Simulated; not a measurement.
A sublattice moved along a line in AlP

Computed with DFT PBE, scalar-relativistic, plane waves, PAW. Cutoff 420 eV, Γ-centred 12×12×4 k-points, Gaussian smearing of 0.05 eV. No spin polarisation. Energies are free energies at this smearing, counted from the undisturbed cell; pressure is positive in compression.

Reference structure (relaxed at this level; this wurtzite form isn't the usual structure):

```yaml
crystal:
  lattice:
    - [3.88762, 0.00000, 0.00000]
    - [-1.94381, 3.36678, 0.00000]
    - [0.00000, 0.00000, 6.38084]
  atoms:
    - { symbol: Al, position: [0.33333, 0.66667, 0.00005] }
    - { symbol: Al, position: [0.66667, 0.33333, 0.50005] }
    - { symbol: P, position: [0.33333, 0.66667, 0.37495] }
    - { symbol: P, position: [0.66667, 0.33333, 0.87495] }
```

Every P atom is moved by x along the Cartesian unit vector (0.707, 0.707, 0.000); the cell and all other atoms stay fixed.

```
  x (Å)  ΔE (meV/cell) force along x on the moved atoms (eV/Å) pressure (GPa)
-0.5000         2560.2                                    10.94             8.9
-0.2500          609.7                                     4.95             2.1
 0.0000            0.0                                     0.00             0.0
 0.0625           37.6                                    -1.20             0.1
 0.1250          150.7                                    -2.42             0.5
 0.1875          340.7                                    -3.66             1.2
 0.3125          961.0                                    -6.30             3.3
 0.3750         1399.0                                    -7.73             4.8
 0.4375         1929.6                                    -9.27             6.7
```

By symmetry 0.5000 repeats -0.5000, -0.3750 repeats 0.3750, 0.2500 repeats -0.2500, -0.1250 repeats 0.1250 in energy, with the opposite slope along the path.

Cost: 9 runs of about 2.9 core-minutes in all, on Intel Xeon Platinum 8488C (Sapphire Rapids) (shared hosts).